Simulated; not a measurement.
Crystal: AsP.

```
As P
1.0
     1.84263    1.06384    3.32627
    -1.84263    1.06384    3.32627
     0.00000   -2.12769    3.32627
As P
1 1
Direct
  0.77252 0.77252 0.77252
  0.22748 0.22748 0.22748
```

The cell comes from a database or a generator and needn't be the stable form of this composition.

Base run:

| Property | Result |
| --- | --- |
| Program | unnamed code |
| Functional | HSE06 form with a typed share of exact exchange |
| Potentials or basis | built-in PAW |
| Cutoff | 420 eV (not typed: the program's choice for these potentials) |
| k mesh | 5 × 5 × 5 |
| Occupations | fermi-dirac, width 0.05 eV |
| Spin | no spin polarisation |

Its results: band gap on the k mesh 0.38 eV, indirect (least direct gap 0.90 eV); pressure -2.7 GPa; largest force 0.447 eV/Å.

Problem. The run is repeated on the same cell with these changes: screening (1/å) from 0.4 to 0.6. What comes out?

Solution. Band gap on the k mesh 0.35 eV, indirect (least direct gap 0.88 eV); pressure -2.0 GPa; largest force 0.385 eV/Å.

Caveats: odd divisions of the mesh miss points on the zone boundary, where band edges often lie, so the gap on the mesh can be too wide; the PAW data sets come from PBE, with cores solved anew for the run's functional, which leaves a small shift of forces and pressure; the thresholds are loose for stress.

A k mesh can miss the band edges.

Time and hardware: of two timed runs behind this (inputs of 2 atoms), the shorter took 23 s of wall time and the longer 24 s, on 2 threads of Intel Xeon at 2.7 GHz. Launch command: `dft run input.yaml --threads 2 --pin off --max-ram 5632MiB --backend cpu --events-out ev --progress --plain --runs-dir out`. The hosts were shared, so the times are rough. The program was a development build.
